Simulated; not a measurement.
Collinear states of NiHO₂

The calculation used DFT PBE, scalar-relativistic, plane waves, PAW.

```yaml
crystal:
  lattice:
    - [2.97856, 0.00000, 0.00000]
    - [-1.48928, 2.57951, 0.00000]
    - [0.00000, 0.00000, 4.57925]
  atoms:
    - { symbol: Ni, position: [0.33333, 0.66667, 0.00710] }
    - { symbol: H, position: [0.66667, 0.33333, 0.44356] }
    - { symbol: O, position: [0.00000, 0.00000, 0.79053] }
    - { symbol: O, position: [0.66667, 0.33333, 0.22883] }
```

The plane-wave cutoff is 420 eV. The Γ-centred k-mesh is 18×18×10 and the occupation rule is Gaussian smearing, 0.1 eV. The list of starting moments (μB, in atom order) is 2 0 1 0. The check for lower electronic states after the SCF is off.

Each order was relaxed in cell and atoms. No Hubbard U is used, and semilocal functionals often make open-shell oxides metallic. Site moments are spin moments in atom-centred spheres that scale with the neighbour distance. The states are those that the runs reached from these starts; a lower one can exist. No antiferromagnetic start is among these.

**Question.** Order the starts by the energy of the state that they reach, lowest first.
A. ferromagnetic
B. no spin

**Answer.** A (0.00 meV/atom), B (41.3 meV/atom).

| start | ends | energy above lowest (meV/atom) | site moments (μB) | gap on mesh (eV) | volume (Å³/atom) |
| --- | --- | --- | --- | --- | --- |
| no spin | non-magnetic | 41.3 | none over 0.05 | metal | 8.54 |
| ferromagnetic | ferromagnetic | 0.00 | Ni +0.79, O +0.09 | metal | 8.67 |

Cost: 2 runs of about 12 core-minutes in all, on Arm Neoverse V2 (shared hosts).